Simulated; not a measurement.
# AlGaN2: work and stress of cleavage

Computed with an electronic-structure code, DFT LDA, scalar-relativistic, plane waves, PAW. The runs took a 420 eV cutoff, a Γ-centred 7×7×2 mesh and Gaussian smearing (0.05 eV). No spin polarisation. Energies are free energies at this smearing, counted from the undisturbed cell; pressure is positive in compression.

The undisturbed cell (relaxed at this level; it needn't be the usual structure):

```
Al Ga N
1.0
    -3.11529    0.00000    0.00000
     0.00000   -3.11529    0.00000
     0.00000    0.00000   13.15299
Al Ga N
3 3 6
Direct
  0.50000 0.50000 0.12337
  0.50000 0.50000 0.45670
  0.50000 0.50000 0.79003
  0.00000 0.00000 0.29003
  0.00000 0.00000 0.62337
  0.00000 0.00000 0.95670
  0.50000 0.00000 0.20338
  0.50000 0.00000 0.53672
  0.50000 0.00000 0.87005
  0.00000 0.50000 0.04335
  0.00000 0.50000 0.37668
  0.00000 0.50000 0.71002
```

The cut lies on the cell's a–b face, a (0 0 1) plane (indices in the standard cell, whose axes needn't be the Cartesian ones shown) of area 9.71 Å², between layers 1.14 Å apart. Vector c is lengthened by d along the normal with the atoms' Cartesian places fixed: one unrelaxed cut a cell. The traction is positive where the two halves pull on each other.

| d (Å) | energy (J/m²) | traction (GPa) |
| --- | --- | --- |
| -0.30 | 1.13 | -77.1 |
| -0.15 | 0.27 | -37.1 |
| 0.00 | 0.00 | 0.0 |
| 0.25 | 0.64 | 47.4 |
| 0.50 | 2.18 | 72.7 |
| 0.75 | 4.10 | 77.1 |
| 1.00 | 5.84 | 61.9 |
| 1.50 | 8.25 | 33.0 |
| 2.00 | 9.32 | 14.3 |
| 3.00 | 10.06 | 2.9 |
| 4.50 | 10.24 | 0.5 |
| 6.00 | 10.28 | 0.2 |

Q: What are the work of separation and the cleavage stress, and do they fit the universal binding curve?

A: The energy levels off near W ≈ 10.28 J/m² (the traction is down to 0.2 GPa), the energy of the two unrelaxed faces, 5.14 J/m² each on average. The largest sampled traction is 77.1 GPa at d = 0.75 Å, and a parabola through it and its two neighbours peaks at σ_max ≈ 77.9 GPa, d ≈ 0.68 Å. The curve E = W[1 − (1 + d/ℓ)exp(−d/ℓ)] peaks in traction at d = ℓ with σ_max = W/(eℓ); with 1 J/m² per Å = 10 GPa this W and σ_max give ℓ = 0.49 Å. A parabola through that curve at the same three d peaks at 0.29 Å, against 0.68 Å here, so the traction peaks further out than on that curve. The cut parts unlike faces (Ga and N); in an ionic crystal that makes them polar, and the energy then depends on the thickness of the slab. The opened faces are metallic here, and spin polarisation, left out, could lower W. Real crystals break at far lower stress, because cracks concentrate it, and on the plane of lowest W, which needn't be this one.

The cut is rigid; relaxing the faces lowers these energies and usually the stresses.

The gap closes along the scan, which can put kinks into the curve.

Cost: 12 runs of about 11 core-minutes in all, on Intel Xeon Processor @ 2.50GHz (Skylake/Cascade Lake) (shared hosts).